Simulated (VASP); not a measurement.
# CaMg2Bi2 (P-3m1) in VASP: notebook

One crystal, CaMg2Bi2, is run at these levels: PBE, RPBE; tasks: single point, atomic charges.

All numbers are computed with VASP 6.6.1; they aren't measurements. Logs are shortened: lines on timing, memory, paths and dates and some standing lists are left out, and cuts for length are marked.

**1. The crystal as given**

Symmetry: P-3m1, No. 164, trigonal system. Conventional cell: a = 4.730 Å, b = 4.730 Å, c = 7.680 Å, α = 90.00°, β = 90.00°, γ = 120.00°. Around Bi (site symmetry 3m) lie 4 Mg at 2.90 to 2.98 Å and 3 Ca at 3.30 Å. Ca (site symmetry -3m) has 6 Bi at 3.30 Å as nearest neighbours. Mg (site symmetry 3m) is surrounded by 4 Bi at 2.90 to 2.98 Å.

**2. Single point, PBE**

INCAR

```
SYSTEM = CaMg2Bi2
PREC     = Accurate       ! precision mode
ENCUT    = 500            ! plane-wave cutoff, eV
EDIFF    = 1E-6           ! SCF threshold, eV
ISMEAR   = 0              ! smearing method
SIGMA    = 0.02           ! smearing width, eV
LREAL    = .FALSE.        ! projectors in reciprocal space
LASPH    = .TRUE.         ! aspherical terms in the spheres
NELM     = 100            ! most SCF steps
ALGO     = Normal         ! electronic algorithm
ISIF     = 2              ! what is computed and relaxed
LWAVE    = .FALSE.        ! write WAVECAR
LCHARG   = .FALSE.        ! write CHGCAR
GGA      = PE             ! functional
```

KPOINTS

```
regular mesh
0
G
  7 7 4
  0 0 0
```

POSCAR

```
CaMg2Bi2
4.73
    1.000000000000      0.000000000000      0.000000000000
   -0.500000000000      0.866025403784      0.000000000000
    0.000000000000      0.000000000000      1.623678646934
Bi Ca Mg
2 1 2
Direct
    0.6666666667      0.3333333333      0.7578000000
    0.3333333333      0.6666666667      0.2422000000
    0.0000000000      0.0000000000      0.0000000000
    0.6666666667      0.3333333333      0.3701000000
    0.3333333333      0.6666666667      0.6299000000
```

Potentials or basis: VASP PAW PBE potentials, release 64 (Bi, Ca_pv, Mg).

Command:

```sh
> cat potpaw_PBE.64/Bi/POTCAR potpaw_PBE.64/Ca_pv/POTCAR potpaw_PBE.64/Mg/POTCAR > POTCAR
> mpirun -np 1 vasp_std > vasp.out
```

OUTCAR:

```text
SYSTEM = CaMg2Bi2
   PREC = Accurate
   ENCUT = 500
   EDIFF = 1E-6
   ISMEAR = 0
   LREAL = .FALSE.
   LASPH = .TRUE.
   NELM = 100
   ISIF = 2
   GGA = PE

 ion  position               nearest neighbor table
   1  0.667  0.333  0.758-   5 2.90   5 2.90   5 2.90   4 2.98   3 3.30   3 3.30   3 3.30
   2  0.333  0.667  0.242-   4 2.90   4 2.90   4 2.90   5 2.98   3 3.30   3 3.30   3 3.30
   3  0.000  0.000  0.000-   1 3.30   2 3.30   2 3.30   1 3.30   1 3.30   2 3.30
   4  0.667  0.333  0.370-   2 2.90   2 2.90   2 2.90   1 2.98   5 3.38   5 3.38   5 3.38
   5  0.333  0.667  0.630-   1 2.90   1 2.90   1 2.90   2 2.98   4 3.38   4 3.38   4 3.38

  LATTYP: Found a hexagonal cell.
 ALAT       =     4.7300000000
 C/A-ratio  =     1.6236786469

  Lattice vectors:

 A1 = (   4.7300000000,   0.0000000000,   0.0000000000)
 A2 = (  -2.3650000000,   4.0963001599,   0.0000000000)
 A3 = (   0.0000000000,   0.0000000000,   7.6800000000)

Analysis of symmetry for initial positions (statically):
=====================================================================
 Subroutine PRICEL returns:
 Original cell was already a primitive cell.

 Routine SETGRP: Setting up the symmetry group for a
 hexagonal supercell.

 Subroutine GETGRP returns: Found 12 space group operations
 (whereof 12 operations were pure point group operations)
 out of a pool of 24 trial point group operations.

The static configuration has the point symmetry D_3d.

Analysis of symmetry for dynamics (positions and initial velocities):
=====================================================================
 Subroutine PRICEL returns:
 Original cell was already a primitive cell.

 Routine SETGRP: Setting up the symmetry group for a
 hexagonal supercell.

 Subroutine GETGRP returns: Found 12 space group operations
 (whereof 12 operations were pure point group operations)
 out of a pool of 24 trial point group operations.

The dynamic configuration has the point symmetry D_3d.

 Subroutine INISYM returns: Found 12 space group operations
 (whereof 12 operations are pure point group operations),
 and found     1 'primitive' translations

----------------------------------------------------------------------------------------

                                     Primitive cell

  volume of cell :     148.8038

  direct lattice vectors                    reciprocal lattice vectors
     4.730000000  0.000000000  0.000000000     0.211416490  0.122061368  0.000000000
    -2.365000000  4.096300160  0.000000000     0.000000000  0.244122735  0.000000000
     0.000000000  0.000000000  7.680000000     0.000000000  0.000000000  0.130208333

  length of vectors
     4.730000000  4.730000000  7.680000000     0.244122735  0.244122735  0.130208333

  position of ions in fractional coordinates (direct lattice)
     0.666666667  0.333333333  0.757800000
     0.333333333  0.666666667  0.242200000
     0.000000000  0.000000000  0.000000000
     0.666666667  0.333333333  0.370100000
     0.333333333  0.666666667  0.629900000

  ion indices of the primitive-cell ions
   primitive index   ion index
                 1           1
                 2           2
                 3           3
                 4           4
                 5           5

----------------------------------------------------------------------------------------

 KPOINTS: regular mesh

Automatic generation of k-mesh.
 Grid dimensions read from file:
 generate k-points for:    7    7    4

 Generating k-lattice:

  Cartesian coordinates                     Fractional coordinates (reciprocal lattice)
     0.030202356  0.017437338  0.000000000     0.142857143  0.000000000  0.000000000
     0.000000000  0.034874676  0.000000000     0.000000000  0.142857143  0.000000000
     0.000000000  0.000000000  0.032552083     0.000000000  0.000000000  0.250000000

  Length of vectors
     0.034874676  0.034874676  0.032552083

  Shift w.r.t. Gamma in fractional coordinates (k-lattice)
     0.000000000  0.000000000  0.000000000

 Subroutine IBZKPT returns following result:
 ===========================================

 Found     28 irreducible k-points:

 Following reciprocal coordinates:
            Coordinates               Weight
  0.000000  0.000000  0.000000      1.000000
  0.142857 -0.000000  0.000000      6.000000
  0.285714  0.000000  0.000000      6.000000
  0.428571  0.000000  0.000000      6.000000
  0.142857  0.142857  0.000000      6.000000
  0.285714  0.142857  0.000000     12.000000
[... 16 lines left out ...]
  0.285714  0.000000  0.500000      6.000000
  0.428571  0.000000  0.500000      6.000000
 [... further k-points ...]
   k-points           NKPTS =     28   k-points in BZ     NKDIM =     28   number of bands    NBANDS=     15
   number of dos      NEDOS =    301   number of ions     NIONS =      5
   total plane-waves  NPLWV =  72576
   dimension x,y,z NGX =    36 NGY =   36 NGZ =   56
   dimension x,y,z NGXF=    72 NGYF=   72 NGZF=  112
   ions per type =               2   1   2
   NGX,Y,Z   is equivalent  to a cutoff of  12.65, 12.65, 12.12 a.u.
   NGXF,Y,Z  is equivalent  to a cutoff of  25.31, 25.31, 24.24 a.u.
 SYSTEM =  CaMg2Bi2
   PREC   = accura    normal or accurate (medium, high low for compatibility)
   ISTART =      0    job   : 0-new  1-cont  2-samecut
   ICHARG =      2    charge: 1-file 2-atom 10-const
   ISPIN  =      1    spin polarized calculation?
   LNONCOLLINEAR =      F non collinear calculations
   LSORBIT =      F    spin-orbit coupling
   LASPH  =      T    aspherical Exc in radial PAW
   ENCUT  =  500.0 eV  36.75 Ry    6.06 a.u.   8.62  8.62 14.00*2*pi/ulx,y,z
   NELM   =    100;   NELMIN=  2; NELMDL= -5     # of ELM steps
   EDIFF  = 0.1E-05   stopping-criterion for ELM
   LREAL  =      F    real-space projection
   EDIFFG = 0.1E-04   stopping-criterion for IOM
   NSW    =      0    number of steps for IOM
   IBRION =     -1    ionic relax: 0-MD 1-quasi-New 2-CG
   NFREE  =      0    steps in history (QN), initial steepest desc. (CG)
   ISIF   =      2    stress and relaxation
   ISYM   =      2    0-nonsym 1-usesym 2-fastsym
   POTIM  = 0.5000    time-step for ionic-motion
   TEBEG  =    0.0;   TEEND  =   0.0 temperature during run
   PSTRESS=    0.0 pullay stress
   NELECT =      22.0000    total number of electrons
   NUPDOWN=      -1.0000    fix difference up-down
   EMIN   =  10.00;   EMAX   =-10.00  energy-range for DOS
   EFERMI =   0.00;   METHOD = LEGACY
   ISMEAR =     0;   SIGMA  =   0.02  broadening in eV -4-tet -1-fermi 0-gaus
   EFERMI_NEDOS =   21; number of points for ismear=-14 and -15
   IALGO  =     38    algorithm
   IMIX   =      4    mixing-type and parameters
     AMIX     =   0.40;   BMIX     =  1.00
     AMIX_MAG =   1.60;   BMIX_MAG =  1.00
  volume/ion in A,a.u.               =      29.76       200.84
  Fermi-wavevector in a.u.,A,eV,Ry     =   0.865654  1.635849 10.195619  0.749357
  Thomas-Fermi vector in A             =   1.983929
   LORBIT       =      0    0 simple, 1 ext, 2 COOP (PROOUT), +10 PAW based schemes
   GGA     = PE    functional components
   LHFCALC =     F    Hartree Fock is set to
   AEXX    =    0.0000 exact exchange contribution
   IVDW    =     0    specifies the selected vdW correction
   LEPSILON=     F    determine dielectric tensor
   LRPA    =     F    only Hartree local field effects (RPA)
 non-spin polarized calculation
 Gauss-broadening in eV      SIGMA  =   0.02
  energy-cutoff  :      500.00
  volume of cell :      148.80
 maximum number of plane-waves:      3793
 NGX is ok and might be reduce to    36
   NGX = 17   NGY = 17   NGZ = 29

 number of electron      22.0000002 magnetization

 Free energy of the ion-electron system (eV)
  ---------------------------------------------------
  ext. energy  EPLUGINS =         0.00000000
  ---------------------------------------------------
  free energy    TOTEN  =       -15.35425597 eV

  energy without entropy =      -15.35425597  energy(sigma->0) =      -15.35425597

 E-fermi :   4.0564     XC(G=0):  -8.7699

 val. band max:        3.9451623796   @ k =   0.0000   0.0000   0.0000
 cond. band min:       4.4867263036   @ k =   0.0000   0.0000   0.0000
 fundamental gap:      0.5415639240
 Fermi energy:         4.0563560323

 k-point     1 :       0.0000    0.0000    0.0000
  band No.  band energies     occupation
      1     -18.7273      2.00000
      2     -18.7065      2.00000
      3     -18.7065      2.00000
      4      -7.1740      2.00000
      5      -6.4669      2.00000
      6      -0.4109      2.00000
      7       2.7250      2.00000
      8       2.7250      2.00000
      9       3.8357      2.00000
     10       3.8357      2.00000
     11       3.9452      2.00000
     12       4.4867      0.00000
     13       4.8289      0.00000
     14       6.0291      0.00000
     15       6.2437      0.00000

 k-point     2 :       0.1429   -0.0000    0.0000
  band No.  band energies     occupation
      1     -18.7262      2.00000
      2     -18.7102      2.00000
      3     -18.7072      2.00000
      4      -7.0749      2.00000
      5      -6.4275      2.00000
      6      -0.2450      2.00000
      7       1.8781      2.00000
      8       2.4592      2.00000
      9       2.5926      2.00000
     10       3.5460      2.00000
     11       3.6660      2.00000
     12       5.3921      0.00000
     13       5.4753      0.00000
     14       6.1476      0.00000
     15       6.5248      0.00000
[... 365 lines left out ...]
      3     -18.7090      2.00000
      4      -6.6406      2.00000
      5      -6.5521      2.00000
      6       0.1832      2.00000
      7       0.5048      2.00000
      8       2.1691      2.00000
      9       2.4201      2.00000
     10       2.4429      2.00000
     11       2.9171      2.00000
     12       5.1652      0.00000
     13       5.8423      0.00000
     14       6.1010      0.00000
     15       6.3631      0.00000

 k-point    24 :       0.4286    0.0000    0.5000
  band No.  band energies     occupation
      1     -18.7258      2.00000
      2     -18.7215      2.00000
      3     -18.7104      2.00000
      4      -6.4869      2.00000
      5      -6.3786      2.00000
      6      -0.2569      2.00000
      7      -0.1285      2.00000
      8       2.0726      2.00000
      9       2.1749      2.00000
     10       2.7335      2.00000
     11       2.7611      2.00000
     12       4.9895      0.00000
     13       5.3527      0.00000
     14       5.5454      0.00000
     15       6.0706      0.00000

 [... further k-points ...]

------------------------ aborting loop because EDIFF is reached ----------------------------------------

  FORCE on cell =-STRESS in cart. coord.  units (eV):
  Direction    XX          YY          ZZ          XY          YZ          ZX
  --------------------------------------------------------------------------------------
  -------------------------------------------------------------------------------------
  Total        1.4833201      1.4833201      1.1396192     -0.0000000      0.0000000      0.0000000
  in kB       15.9709709     15.9709709     12.2703285     -0.0000000      0.0000000      0.0000000
  external PRESSURE =      14.7374234 kB  Pullay stress =       0.0000000 kB

 VOLUME and BASIS-vectors are now :
 -----------------------------------------------------------------------------
  energy-cutoff  :      500.00
  volume of cell :      148.80
      direct lattice vectors                 reciprocal lattice vectors
     4.730000000  0.000000000  0.000000000     0.211416490  0.122061368  0.000000000
    -2.365000000  4.096300160  0.000000000     0.000000000  0.244122735  0.000000000
     0.000000000  0.000000000  7.680000000     0.000000000  0.000000000  0.130208333

 POSITION                                       TOTAL-FORCE (eV/Angst)
 -----------------------------------------------------------------------------------
      2.36500      1.36543      5.81990        -0.000000     -0.000000      0.180775
     -0.00000      2.73087      1.86010         0.000000      0.000000     -0.180775
      0.00000      0.00000      0.00000         0.000000      0.000000      0.000000
      2.36500      1.36543      2.84237         0.000000      0.000000      0.052730
     -0.00000      2.73087      4.83763         0.000000     -0.000000     -0.052730
 -----------------------------------------------------------------------------------
    total drift:                                0.000000      0.000000     -0.000000

  FREE ENERGIE OF THE ION-ELECTRON SYSTEM (eV)
  ---------------------------------------------------
  free  energy   TOTEN  =       -15.3542559715 eV

  energy  without entropy=      -15.3542559715  energy(sigma->0) =      -15.35425597
```

Wall time 33 s (1 thread of AMD EPYC 9R45 (Zen 5), shared host); peak memory 0.26 GiB.

What came out:

```
Free energy            : -15.3543 eV
Pressure               : 1.5 GPa
Largest force          : 0.181 eV/Å
Band gap on the k mesh : 0.54 eV, direct
```

Forces on the atoms (eV/Å):
```
Bi   0.000  0.000  0.181
Bi   0.000  0.000 -0.181
Ca   0.000  0.000  0.000
Mg   0.000  0.000  0.053
Mg   0.000  0.000 -0.053
```

Caveat: spin-orbit coupling is left out, which as a rule narrows the gap of such compounds by several tenths of an eV; an odd mesh through Γ misses points on the zone boundary, where band edges often lie.

**3. Single point, PBE**

run.py

```python
from ase import Atoms
from ase.calculators.vasp import Vasp
from ase.dft.bandgap import bandgap

atoms = Atoms(
    ['Bi', 'Bi', 'Ca', 'Mg', 'Mg'],
    cell=[[4.73, 0.0, 0.0], [-2.365, 4.0963001599, 0.0], [0.0, 0.0, 7.68]],
    scaled_positions=[[0.6666666667, 0.3333333333, 0.7578], [0.3333333333, 0.6666666667, 0.2422], [0.0, 0.0, 0.0], [0.6666666667, 0.3333333333, 0.3701], [0.3333333333, 0.6666666667, 0.6299]],
    pbc=True,
)
calc = Vasp(
    directory='calc',
    xc='pbe',
    pp='PBE',
    setups='minimal',
    prec='Accurate',
    encut=500,
    ediff=1e-06,
    ismear=0,
    sigma=0.02,
    lreal=False,
    lasph=True,
    nelm=60,
    algo='Normal',
    isif=2,
    lwave=False,
    lcharg=True,
    lelf=True,
    lvhar=True,
    kpts=[7, 7, 4],
    gamma=True,
)
atoms.calc = calc

print('energy (eV):', atoms.get_potential_energy())
print('free energy (eV):', atoms.get_potential_energy(force_consistent=True))
print('forces (eV/A):')
print(atoms.get_forces())
print('stress (eV/A^3, Voigt):', atoms.get_stress())
print('Fermi level (eV):', calc.get_fermi_level())
gap, top, bottom = bandgap(calc)
print('band gap (eV):', gap, 'from (spin, k, band)', top, 'to', bottom)
```

Potentials or basis: VASP PAW PBE potentials, release 64 (Bi, Ca_pv, Mg).

Command:

```sh
> python run.py
```

It took 36 s on 1 thread of AMD EPYC 9R45 (Zen 5), shared host; peak memory 0.26 GiB.

The run converged. Its results:

* Free energy: -15.3543 eV
* Pressure: 1.5 GPa
* Largest force: 0.181 eV/Å
* Band gap on the k mesh: 0.54 eV, direct

Forces on the atoms (eV/Å):
```
Bi   0.000  0.000  0.181
Bi   0.000  0.000 -0.181
Ca   0.000  0.000  0.000
Mg   0.000  0.000  0.053
Mg   0.000  0.000 -0.053
```

Stress tensor (GPa, compression positive):
```
1.60 0.00 0.00
0.00 1.60 0.00
0.00 0.00 1.23
```

Levels at points of the mesh, in eV from the valence-band top:
| k point | band 8 | band 9 | band 10 | band 11 | band 12 | band 13 | band 14 | band 15 |
| --- | --- | --- | --- | --- | --- | --- | --- | --- |
| (0.00, 0.00, 0.00) | -1.22 | -0.11 | -0.11 | 0.00 | 0.54 | 0.88 | 2.08 | 2.30 |
| (0.00, 0.00, 0.50) | -0.90 | -0.90 | -0.62 | -0.62 | 1.02 | 1.61 | 2.16 | 2.16 |

Caveat: spin-orbit coupling is left out, which as a rule narrows the gap of such compounds by several tenths of an eV; an odd mesh through Γ misses points on the zone boundary, where band edges often lie. A hybrid or GW would open this gap; PBE tends to underestimate it.

(Continued in part 2 of 2.)
